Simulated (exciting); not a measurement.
# AlAs: band structure with PBE

AlAs:

```
As Al
1.0
     0.00000    2.83040    2.83040
     2.83040    0.00000    2.83040
     2.83040    2.83040    0.00000
As Al
1 1
Direct
  0.75000 0.75000 0.75000
  0.00000 0.00000 0.00000
```

| Item | Value |
| --- | --- |
| Program | exciting sodium |
| Task | band structure |
| Functional | PBE |
| Potentials or basis | all-electron LAPW+lo, shipped species files, valence relativity iora* |
| rgkmax | 9 |
| k mesh | 8 × 8 × 8 |
| Occupations | fermi-dirac, width 0.05 eV |
| Spin | no spin polarisation |
| outputlevel | normal |
| gmaxvr (cutoff of density and potential) | 14 1/bohr |
| lmaxapw (and lmaxmat) | 10 |
| lmaxvr | 8 |
| nempty | 10 |
| Valence relativity | iora* |
| epsengy | 1e-05 Ha |
| epspot | 1e-05 Ha |
| maxscl | 60 |
| Muffin-tin radii | As 2.0, Al 2.0 bohr |

| Property | Result |
| --- | --- |
| Band gap on the k mesh | 1.45 eV, indirect (least direct gap 2.05 eV) |
| Band gap along the path | 1.45 eV, indirect (least direct gap 2.05 eV) |
| All electrons inside the program's atomic spheres | As 30.43; Al 10.88 (radii As 2.0, Al 2.0 bohr) |

Levels at the corners of the path, in eV from the valence-band top:
```csv
point,band 10,band 11,band 12,band 13,band 14,band 15
Γ,0.00,0.00,0.00,2.05,4.30,4.30
X,-5.42,-2.17,-2.17,1.45,2.31,10.34
W,-5.08,-3.17,-2.81,4.34,5.65,5.72
K,-5.16,-3.40,-1.80,2.25,4.99,8.18
Γ,0.00,0.00,0.00,2.05,4.30,4.30
L,-5.56,-0.82,-0.82,2.15,4.70,4.70
U,-5.16,-3.40,-1.80,2.25,4.99,8.18
W,-5.08,-3.17,-2.81,4.34,5.65,5.72
L,-5.56,-0.82,-0.82,2.15,4.70,4.70
K,-5.16,-3.40,-1.80,2.25,4.99,8.18
U,-5.16,-3.40,-1.80,2.25,4.99,8.18
X,-5.42,-2.17,-2.17,1.45,2.31,10.34
```

Run time: 3.4 min on 1 thread of Arm Neoverse V2, with other jobs on the host, peak memory 0.14 GiB.

Expect the measured gap to be larger: semilocal functionals such as PBE lack the derivative discontinuity.
